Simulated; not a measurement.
# CsCl (Fm-3m), a film clamped to a substrate

These are results of an electronic-structure code, DFT r2SCAN, scalar-relativistic, plane waves, PAW, not measurements. Settings: plane waves to 500 eV, k-mesh 6×6×6 (Γ-centred), Gaussian smearing 0.05 eV. Spin–orbit coupling is left out, which matters for the heavy elements here. No spin polarisation. Energies are free energies at this smearing, counted from the undisturbed cell; pressure is positive in compression.

The undisturbed cell (as given, not relaxed at this level; it stands at -0.1 GPa; this rock-salt form isn't the usual structure):

```
Cs Cl
1.0
     0.00000    3.51000    3.51000
     3.51000    0.00000    3.51000
     3.51000    3.51000    0.00000
Cs Cl
1 1
Direct
  0.00000 0.00000 0.00000
  0.50000 0.50000 0.50000
```

The cell (2 atoms, V0 = 86.49 Å³) is strained by p along both x and y and by q along z, fractional coordinates fixed. τp = (1/V0) ∂E/∂p = (σxx + σyy)(1 + p)(1 + q) and τq = (1/V0) ∂E/∂q = σzz(1 + p)², with tension positive.

```csv
p,q,ΔE (meV/atom),τp (GPa),τq (GPa)
0.000,0.000,0.00,0.16,0.08
-0.040,0.000,17.66,-3.78,-0.28
0.040,0.000,15.10,2.41,0.45
0.000,-0.040,7.75,-0.22,-1.68
0.000,0.040,6.65,0.51,1.05
```

**Question.** Get the second derivatives of the energy density.

**Answer.** Central differences give A = ∂τp/∂p = 77 GPa (C11 + C22 + 2 C12), C = ∂τq/∂q = 34 GPa (C33) and the cross term B = ∂τq/∂p = 9.1 GPa (C13 + C23); ∂τp/∂q = 9.1 GPa must equal B, and any difference shows higher-order terms. Steps this large leave an error of some per cent of A or C in all of these, which can swamp a small B. The ions are clamped. In a cubic crystal C11 = C = 34, C12 = B/2 = 4.6 GPa and A should be 2(C11 + C12) = 77 GPa; the bulk modulus is (C11 + 2 C12)/3 = 14.4 GPa.

**Question.** A film of this crystal grows with z along the normal on a substrate that imposes p. How does its thickness respond, and what does the misfit cost?

**Answer.** Count p and q from the stress-free cell. A free surface needs τq = 0, so q = −(B/C) p = -0.27 p. The energy density left is (A − B²/C) p²/2 = M p², with the biaxial modulus M = 37 GPa; a misfit of 1 % costs 1.01 meV/atom, against 1.04 meV/atom if the thickness were held.

At p = 0.080 the energies along q are 72.2 (q = -0.080), 47.9 (q = -0.040), 48.3 (q = 0.000), 62.5 (q = 0.040), 83.6 (q = 0.080) meV/atom.

**Question.** Does the linear rule hold at this misfit?

**Answer.** A parabola through the lowest point and its neighbours has its minimum at q = -0.021, 45.0 meV/atom. With the stress left in the starting cell, τp0 and τq0, linear elasticity gives q = −(τq0 + Bp)/C = -0.024 and E = V0(τp0 p + τq0 q + Ap²/2 + Bpq + Cq²/2)/N = 67.8 meV/atom. The energies differ by more than a tenth, so the quadratic law fails here: the gap holds the anharmonic part, with some error from the wide steps. Cubic terms also shift the vertex of so wide a parabola.

Timing: 23 of the runs behind this (r2SCAN single point; inputs of 2 atoms) took 3.3 to 7.5 s of wall time each (median 6.2 s), on one thread of Arm Neoverse V1. Launch command: `dft run input.yaml --threads 1 --pin off --max-ram 2560MiB --backend cpu --events-out ev --progress --plain --runs-dir out`. The hosts were shared, and the program was a development build.
